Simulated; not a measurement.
An 8-atom cell of MgZrF6 (Fm-3m) from a materials database, relaxed with r2SCAN. The symmetry is Fm-3m (No. 225, cubic); a = 7.979 Å in the conventional setting, 15.88 Å³ an atom. Around Mg lie 6 F at 1.98 Å; around Zr lie 6 F at 2.01 Å; around F lie 1 Mg at 1.98 Å and 1 Zr at 2.01 Å.

```yaml
crystal:
  lattice:
    - [0.00000, 3.98964, 3.98964]
    - [3.98964, 0.00000, 3.98964]
    - [3.98964, 3.98964, 0.00000]
  atoms:
    - { symbol: Mg, position: [0.50000, 0.50000, 0.50000] }
    - { symbol: Zr, position: [0.00000, 0.00000, 0.00000] }
    - { symbol: F, position: [0.74786, 0.25214, 0.25214] }
    - { symbol: F, position: [0.25214, 0.74786, 0.74786] }
    - { symbol: F, position: [0.25214, 0.74786, 0.25214] }
    - { symbol: F, position: [0.74786, 0.25214, 0.74786] }
    - { symbol: F, position: [0.25214, 0.25214, 0.74786] }
    - { symbol: F, position: [0.74786, 0.74786, 0.25214] }
```

4 runs of a plane-wave code on this cell differ in the functional (and in the settings that go with it). Levels are in eV from each run's valence top; v1 is the last filled band, c1 the first empty one.

Run A, mean stress -0.1 GPa (compression positive):
```
point     v2     v1    c1    c2
    Γ   0.00   0.00  9.15  9.15
    X  -0.58  -0.01  9.17  9.39
    U  -0.49  -0.12  9.22  9.34
    L  -0.36  -0.30  9.21  9.30
    W  -0.26  -0.26  9.28  9.28
```

Run B, mean stress -0.1 GPa (compression positive):
```
point     v2     v1     c1     c2
    Γ   0.00   0.00   9.95   9.95
    X  -0.58  -0.01   9.97  10.19
    U  -0.49  -0.13  10.02  10.15
    L  -0.36  -0.30  10.01  10.10
    W  -0.26  -0.26  10.08  10.08
```

Run C, mean stress +2.7 GPa (compression positive):
```
point     v2     v1    c1    c2
    Γ   0.00   0.00  6.92  6.92
    X  -0.57  -0.01  6.94  7.16
    U  -0.47  -0.12  7.00  7.11
    L  -0.34  -0.28  6.98  7.07
    W  -0.25  -0.25  7.05  7.05
```

Run D, mean stress 0.0 GPa (compression positive):
```
point     v2     v1    c1    c2
    Γ   0.00   0.00  7.60  7.60
    X  -0.57   0.00  7.61  7.82
    U  -0.47  -0.12  7.66  7.78
    L  -0.34  -0.29  7.65  7.74
    W  -0.25  -0.25  7.72  7.72
```

Q: Match the runs to PBE, r2SCAN, HSE06, PBE0.

A: A is HSE06, B is PBE0, C is PBE, D is r2SCAN. In order of the gap: PBE 6.92, r2SCAN 7.60, HSE06 9.15, PBE0 9.95 eV.

The values are computed, spin-unpolarised, and not measurements.

Spin-orbit coupling is left out.

The program warns that its thresholds are loose for a hybrid's stress.

The meshes of the hybrids are coarse, so their gaps aren't converged to the digits shown.

Wall-clock times with 8 atoms in the input: PBE band structure, 3.9 s; r2SCAN single point, 5.1 s; PBE relaxation, 8.6 s; r2SCAN relaxation, 16 s; HSE06 single point, 60 s; PBE0 single point, 61 s. They ran on 4 threads of Arm Neoverse V1. Launch command: `dft run input.yaml --threads 4 --pin off --max-ram 5529MiB --backend cpu --events-out ev --progress --plain --runs-dir out`. This isn't a like-for-like benchmark. The hosts were shared with other jobs. The program was a development build.
